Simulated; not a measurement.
Crystal: ZrTiN2.

```
Zr Ti N
1.0
     3.15874    0.00000    0.00000
     0.00000    3.15874    0.00000
     0.00000    0.00000    4.45966
Zr Ti N
1 1 2
Direct
  0.00000 0.00000 0.00000
  0.50000 0.50000 0.50000
  0.50000 0.50000 0.00000
  0.00000 0.00000 0.50000
```

The cell comes from a database or a generator and needn't be the stable form of this composition.

Base run:

```yaml
Program: an electronic-structure code
Functional: PBEsol
Potentials_or_basis: built-in PAW
Cutoff: 420 eV
Density_cutoff: 1680 eV
k_mesh: 8 × 8 × 6
Occupations: fermi-dirac, width 0.05 eV
Spin: no spin polarisation
Hubbard_terms: Ti d U = 5 eV, Zr d U = 5 eV
```

Its results: band gap on the k mesh none (metal or under the smearing width); pressure -2.9 GPa.

The run is repeated on the same cell with these changes: hubbard terms from Ti d U = 5 eV, Zr d U = 5 eV to Ti d U = 6 eV, Zr d U = 6 eV. What comes out?

Band gap on the k mesh none (metal or under the smearing width); pressure -0.7 GPa.

Caveats: U without spin polarisation on a metal has little footing; the PAW data sets come from PBE, with cores solved anew for the run's functional, which leaves a small shift of forces and pressure; the density of states is complete only up to the lowest level of the last band computed.

Not every run made on this cell is shown here.

Run times: of two timed runs behind this (inputs of 4 atoms), the shorter took 3 s of wall time and the longer 3.1 s, on 2 threads of AMD EPYC 9R45 (Zen 5). Launch command: `dft run input.yaml --threads 2 --pin off --max-ram 5632MiB --backend cpu --events-out ev --progress --plain --runs-dir out`. The hosts were shared, and the program was a development build.
